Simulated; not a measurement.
## Zone-centre phonons of CsI at 12 GPa: input and output

Level of theory: DFT LDA, scalar-relativistic, plane waves, PAW.

It can be run as:
```bash
dft run input.yaml --threads 1 --pin off --backend cpu --events-out ev --progress --plain --runs-dir out  # memory cap (--max-ram) not shown
```

Input (bare energies are in eV):
```yaml
crystal:
  lattice:
    - [0.0, 3.3120724999, 3.3120724999]
    - [3.3120724999, 0.0, 3.3120724999]
    - [3.3120724999, 3.3120724999, 0.0]
  atoms:
    - { symbol: Cs, position: [0.0, 0.0, 0.0] }
    - { symbol: I, position: [0.5, 0.5, 0.5] }
basis:
  ecutwfc: 420
kpoints:
  mp_grid: { grid: [6, 6, 6] }
hamiltonian:
  xc: lda
scf:
  occupations: { method: fixed }
output:
  eigenvalues: true
phonons:
  method: dfpt
  dielectric: true
  rigid_motions: translations
  eigenvectors: true
```

Results section of the output:
```
--- Phonons (Γ-DFPT): 2 representative perturbations + reference, on 30 of 216 k-points (Σ response iterations 6) ---
  k mesh reduced under 8 symmetry operations, with k and −k counted as one. Each operation leaves every solved perturbation unchanged. A smaller set is not considered because the run solves the response ...
  ASR residual: 3.683e-5 → 0.000e0 eV/Å²; symmetrization residual: 1.417e-5 eV/Å²
  ASR residual per site (eV/Å²): 3.32e-6 3.68e-5
  Γ frequencies (cm⁻¹): 0.00 0.00 0.00 136.27 136.27 136.27
  ε∞ (high-frequency dielectric tensor):
        4.018692    -0.000000    -0.000000
       -0.000000     4.018692    -0.000000
       -0.000000    -0.000000     4.018692
  ε⁰ (static dielectric tensor: ions relaxed, cell fixed):
        4.830670    -0.000000     0.000000
       -0.000000     4.830670     0.000000
        0.000000     0.000000     4.830670
  ε⁰ − ε∞ (ionic part):
        0.811978     0.000000     0.000000
        0.000000     0.811978     0.000000
        0.000000     0.000000     0.811978
  softest optical mode at Γ: 136.27 cm⁻¹; the repairs (sum rule, projections) moved no ω² at Γ by more than (0.51 cm⁻¹)²
  Born effective charges Z* (e; rows j = field, columns β = displacement):
    site 0:
         1.20230    0.00000    0.00000
        -0.00000    1.20230    0.00000
         0.00000   -0.00000    1.20230
    site 1:
        -1.20230   -0.00000   -0.00000
         0.00000   -1.20230   -0.00000
        -0.00000    0.00000   -1.20230
  Z* charge neutrality: 1.592e-3 e pre-enforcement
  solved inside a basis spanned on kpoints, on 6×6×6 k-points, its susceptibility summed on 10×10×10: ε∞ is read to err by 9.9e-3, Z* by 1.9e-2 e (field_mesh: kpoints solves on kpoints); Z* is corrected for ...
  optical modes at Γ without the LO–TO term, one row a degenerate level:
      ω (cm⁻¹) modes IR ((D/Å)²/amu)
        136.27      3             1.5411
  optical modes at Γ + LO–TO along q̂ = [1.0000, 0.0000, 0.0000]:
      ω (cm⁻¹) modes IR ((D/Å)²/amu)
        136.27      2             1.0274
        149.41      1             0.5137
  optical modes at Γ + LO–TO along q̂ = [0.0000, 1.0000, 0.0000]:
      ω (cm⁻¹) modes IR ((D/Å)²/amu)
        136.27      2             1.0274
        149.41      1             0.5137
  optical modes at Γ + LO–TO along q̂ = [0.0000, 0.0000, 1.0000]:
      ω (cm⁻¹) modes IR ((D/Å)²/amu)
        136.27      2             1.0274
        149.41      1             0.5137
```

Spin–orbit coupling is left out, which matters for heavy elements. Other phases may be more stable at this pressure.

This rock-salt form isn't the usual stable structure of the compound at low pressure.

Run time: the LDA phonon run behind this took 45 s of wall time on one thread (processor not recorded). The program was a development build.
